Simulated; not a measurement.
# Pressure coefficients of NaF

Space group Fm-3m (No. 225). a = 4.572 Å, b = 4.572 Å, c = 4.572 Å, α = 90.00°, β = 90.00°, γ = 90.00°
```csv
atom,site,symmetry,x,y,z
Na,4a,m-3m,0.0000,0.0000,0.0000
F,4b,m-3m,0.5000,0.0000,0.0000
```

The runs use the primitive cell with vectors (0.000, 2.286, 2.286), (2.286, 0.000, 2.286), (2.286, 2.286, 0.000) Å, to which the k mesh refers.

Structure from Materials Project entry mp-682 (possibly hypothetical), not relaxed further.

Method: DFT, LDA, all-electron LAPW, scalar-relativistic.

Settings: a Γ-centred 10×10×10 k mesh, Fermi–Dirac smearing of 0.03 eV, basis error target 0.25 meV/atom, no spin polarisation.

The cell is scaled evenly with fractional coordinates held. Semilocal gaps are too small, but their slopes carry over better.

```
V/V(cell)  P (GPa)  gap on the k mesh (eV)
   0.9800    -1.44                   6.298
   1.0000    -2.48                   6.184
   1.0200    -3.41                   6.076
   1.0400    -4.23                   5.972
```

Q: From the rows at 0.9800 and 1.0200, what is the bulk modulus at the cell's volume?

A: B = −ΔP/Δln V = −[(-3.41) − (-1.44)]/0.04001 = 49.2 GPa. This is the modulus at -2.48 GPa, not at zero pressure.

Q: What are the gap's volume deformation potential and pressure coefficient?

A: dEg/dln V = (6.076 − 6.298)/0.04001 = -5.55 eV, and dEg/dP = −(dEg/dln V)/B = 113 meV/GPa: pressure widens the gap.

Q: Predict the row at V/V(cell) = 0.9600. How far is a linear estimate of P off?

A: P = -0.26 GPa, gap 6.417 eV. The linear estimate P(cell) − B ln(V/V(cell)) = -0.47 GPa misses by 0.21 GPa, since the modulus grows under compression.

Timing: 5 timed runs behind this (inputs of 2 atoms) took 4.4 to 6.5 s of wall time each (median 5.4 s), on one thread (processor not recorded). The program was a development build.
